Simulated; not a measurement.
**In2Se3 under changes of volume**

One of the cells (27.011 Å³/atom); the others are scaled copies at fixed shape and fractional positions:

```
In Se
1.0
     3.97541    0.00000    0.00000
     1.98610    3.44403    0.00000
     0.01644    0.02833    9.86408
In Se
2 3
Direct
  0.66685 0.66583 0.18963
  0.33315 0.33417 0.81037
  0.66656 0.66882 0.67635
  0.33344 0.33118 0.32365
  0.00000 0.00000 0.00000
```

The cell comes from a database or a generator and needn't be the stable form of this composition.

| Item | Value |
| --- | --- |
| Program | unnamed code |
| Functional | PBEsol |
| Potentials or basis | all-electron LAPW, scalar-relativistic |
| Cutoff | 269 eV (chosen from the basis error) |
| Basis error allowed | 0.001 eV/atom |
| k mesh | 8 × 8 × 3 |
| Occupations | fermi-dirac, width 0.05 eV |
| Spin | no spin polarisation |

```csv
volume (Å³/atom),energy over the lowest point (meV/atom),pressure (GPa),largest force (eV/Å)
25.390,10.77,3.1,0.565
25.930,2.96,1.6,0.364
26.470,0.00,0.2,0.189
27.011,1.37,-1.0,0.127
27.551,?,?,?
28.091,15.22,-3.0,0.288
28.631,26.89,-3.9,0.419
```

Task: What does the run at 27.551 Å³/atom give?

Result: Energy over the lowest point 6.59 meV/atom; pressure -2.1 GPa; largest force 0.145 eV/Å.

Worked out: A Birch-Murnaghan fit of order 3 (a polynomial in V^(-2/3)) to the other rows has its minimum at 26.56 Å³/atom with B0 = V·E''(V) = 62 GPa and B' = 4.8 at fixed shape and positions, which overstates the stiffness. It gives 6.59 meV/atom at 27.551 Å³/atom, against the run's 6.59, and -dE/dV = -2.1 GPa, against -2.1.

Energies are extrapolated to zero smearing.

Run times: 7 timed runs behind this (PBEsol single point; inputs of 5 atoms) took 63 to 66 s of wall time each (median 65 s), on 4 threads of Intel Xeon Platinum 8488C (Sapphire Rapids). Launch command: `dft run input.yaml --threads 4 --pin off --max-ram 12288MiB --backend cpu --events-out ev --progress --plain --runs-dir out`. The hosts were shared with other jobs. The program was a development build.
